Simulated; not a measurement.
# NbB2: strong compression

Aim: compress NbB2 step by step, far beyond the usual range, and follow pressure and electronic structure. Methods of the runs shown: LAPW and crystal datasets. Companion runs by PAW are cited. Its runs: the reference run (LAPW); volume scaled by 0.85 (LAPW); volume scaled by 0.6 (LAPW); volume scaled by 0.4 (LAPW and crystal datasets).

Method: DFT PBE, with the methods named in each step.

1 further run of the same task is left out (it didn't finish).

## (1) The starting structure

Symmetry: P6/mmm, No. 191, hexagonal system. The conventional cell has a = 3.111 Å, b = 3.111 Å, c = 3.345 Å, α = 90.00°, β = 90.00°, γ = 120.00°. Around Nb (site symmetry 6/mmm) lie 12 B at 2.45 Å. Around B (site symmetry -6m2) lie 3 B at 1.80 Å and 6 Nb at 2.45 Å.

As a file:

```xyz
3
Lattice="3.1111 0.0000 0.0000 -1.5555 2.6943 0.0000 0.0000 0.0000 3.3452" Properties=species:S:1:pos:R:3 pbc="T T T"
Nb    0.0000    0.0000    0.0000
B     0.0000    1.7962    1.6726
B     1.5555    0.8981    1.6726
```

Whether this phase is the stable one at these pressures isn't tested.

Atoms are numbered in the order of the input: Nb1, B2, B3.

## (2) The reference volume, LAPW

Contents of input.yaml:

```yaml
crystal:
  lattice:
    - [3.1110939549, 0.0, 0.0]
    - [-1.5555469774, 2.6942863985, 0.0]
    - [0.0, 0.0, 3.34520631]
  atoms:
    - { symbol: Nb, position: [0.0, 0.0, 0.0] }
    - { symbol: B, position: [0.3333333333, 0.6666666667, 0.5] }
    - { symbol: B, position: [0.6666666667, 0.3333333333, 0.5] }
kpoints:
  mp_grid: { grid: [13, 13, 11] }
  band_path:
    path:
      - [0.0, 0.0, 0.0]
      - [0.5, 0.0, 0.0]
      - [0.3333333333, 0.3333333333, 0.0]
      - [0.0, 0.0, 0.0]
      - [0.0, 0.0, 0.5]
      - [0.5, 0.0, 0.5]
      - [0.3333333333, 0.3333333333, 0.5]
      - [0.0, 0.0, 0.5]
      - [0.5, 0.0, 0.5]
    npoints: 14
scf:
  occupations: { method: fermi_dirac, width: 0.05 }
hamiltonian:
  xc: pbe
  pseudopotentials: { kind: all_electron, lapw: { basis_error: 0.001 } }
output:
  forces: true
  stress: true
  eigenvalues: true
  populations: true
```

On the command line:

```bash
dft run input.yaml --threads 1 --pin off --max-ram 3072MiB --backend cpu --events-out ev --progress --plain --runs-dir out
```

## (3) Volume scaled by 0.85, LAPW

Changes to input.yaml since step 2:

```diff
@@ -2,5 +2,5 @@
   lattice:
-    - [3.1110939549, 0.0, 0.0]
-    - [-1.5555469774, 2.6942863985, 0.0]
-    - [0.0, 0.0, 3.34520631]
+    - [2.9470404864, 0.0, 0.0]
+    - [-1.4735202432, 2.5522119272, 0.0]
+    - [0.0, 0.0, 3.1688076843]
   atoms:
@@ -22,3 +22,3 @@
       - [0.5, 0.0, 0.5]
-    npoints: 14
+    npoints: 6
 scf:
```

## (4) Volume scaled by 0.6, LAPW

Changes to input.yaml since step 3:

```diff
@@ -2,5 +2,5 @@
   lattice:
-    - [2.9470404864, 0.0, 0.0]
-    - [-1.4735202432, 2.5522119272, 0.0]
-    - [0.0, 0.0, 3.1688076843]
+    - [2.6239982664, 0.0, 0.0]
+    - [-1.3119991332, 2.2724491582, 0.0]
+    - [0.0, 0.0, 2.821456274]
   atoms:
```

## (5) Volume scaled by 0.4, LAPW

Changes to input.yaml since step 4:

```diff
@@ -2,5 +2,5 @@
   lattice:
-    - [2.6239982664, 0.0, 0.0]
-    - [-1.3119991332, 2.2724491582, 0.0]
-    - [0.0, 0.0, 2.821456274]
+    - [2.292273625, 0.0, 0.0]
+    - [-1.1461368125, 1.9851671917, 0.0]
+    - [0.0, 0.0, 2.4647690831]
   atoms:
```

## (6) Volume scaled by 0.4, crystal datasets

Contents of input.yaml:

```yaml
crystal:
  lattice:
    - [2.292273625, 0.0, 0.0]
    - [-1.1461368125, 1.9851671917, 0.0]
    - [0.0, 0.0, 2.4647690831]
  atoms:
    - { symbol: Nb, position: [0.0, 0.0, 0.0] }
    - { symbol: B, position: [0.3333333333, 0.6666666667, 0.5] }
    - { symbol: B, position: [0.6666666667, 0.3333333333, 0.5] }
kpoints:
  mp_grid: { grid: [13, 13, 11] }
scf:
  occupations: { method: fermi_dirac, width: 0.05 }
hamiltonian:
  xc: pbe
  pseudopotentials: { kind: all_electron, datasets: crystal }
output:
  forces: true
  stress: true
  eigenvalues: true
  efg: { contact_densities: true }
```

(Steps that only read results are left out.)

What does the calculation give? Wanted: LAPW pressure at 0.4 of the volume; PAW pressure at 0.4 of the volume; crystal datasets pressure at 0.4 of the volume; fitted bulk modulus at zero pressure.

As calculated:

```
                                      quantity       value
            LAPW pressure at 0.4 of the volume  1463.2 GPa
             PAW pressure at 0.4 of the volume  1460.6 GPa
crystal datasets pressure at 0.4 of the volume  1463.3 GPa
   fitted bulk modulus at zero pressure (LAPW)     296 GPa
                       its pressure derivative        3.79
```

What this shows: At 0.4 of the starting volume LAPW gives 1463 GPa. One third-order Birch-Murnaghan curve follows these points (B₀ = 296 GPa, B′ = 3.79, misfit at most 3.51 GPa). A fit over so wide a range leans to the high pressures, so B₀ can be off by several per cent. Where LAPW's pressure is over 3 GPa, PAW's departs from it by at most 0.2 %, at 0.4 of the volume. The ions are at rest, and the electrons smeared by 0.05 eV.

Cost: 9 timed runs behind this (inputs of 3 atoms) took 4.8 to 37 s of wall time each (median 18 s), on one thread of Arm Neoverse V1. The hosts were shared, and the program was a development build.
